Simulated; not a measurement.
The system is HgTe.

```
Hg Te
1.0
     4.65544    0.00000    0.00000
    -2.32772    4.03173    0.00000
     0.00000    0.00000   10.42319
Hg Te
3 3
Direct
  0.68386 0.00000 0.33333
  0.00000 0.68386 0.66667
  0.31614 0.31614 0.00000
  0.51443 0.00000 0.83333
  0.00000 0.51443 0.16667
  0.48557 0.48557 0.50000
```

Measurements of this composition are mostly on another form, of space group No. 216.

Base run:

* Program: an electronic-structure code
* Functional: PBEsol
* Potentials or basis: all-electron LAPW, scalar-relativistic
* Cutoff: 257 eV
* Density cutoff: 1028 eV
* Basis error allowed: 0.002 eV/atom
* k mesh: 7 × 7 × 3
* Occupations: fermi-dirac, width 0.05 eV
* Spin: no spin polarisation

Its results: band gap on the k mesh 0.64 eV, indirect (least direct gap 0.79 eV); pressure -1.7 GPa; largest force 0.031 eV/Å.

**Question.** The run is repeated on the same cell with these changes: functional from PBEsol to r2SCAN. What comes out?

**Answer.** Band gap on the k mesh 0.90 eV, indirect (least direct gap 1.05 eV); pressure -0.2 GPa; largest force 0.036 eV/Å.

r2SCAN gives the wider gap, since meta-GGAs in the generalised Kohn-Sham scheme recover part of the derivative discontinuity.

Caveats: spin-orbit coupling is left out, which moves the levels of the heavy elements.

Not every run made on this cell is shown here.

Wall times with 6 atoms in the input: PBEsol band structure, 4.3 min; r2SCAN band structure, 4.5 min. They ran on 4 threads of AMD EPYC 7571. Launch command: `dft run input.yaml --threads 4 --pin off --max-ram 12288MiB --backend cpu --events-out ev --progress --plain --runs-dir out`. Each time covers all that its run computed. The hosts were shared, so the times are rough. The program was a development build.
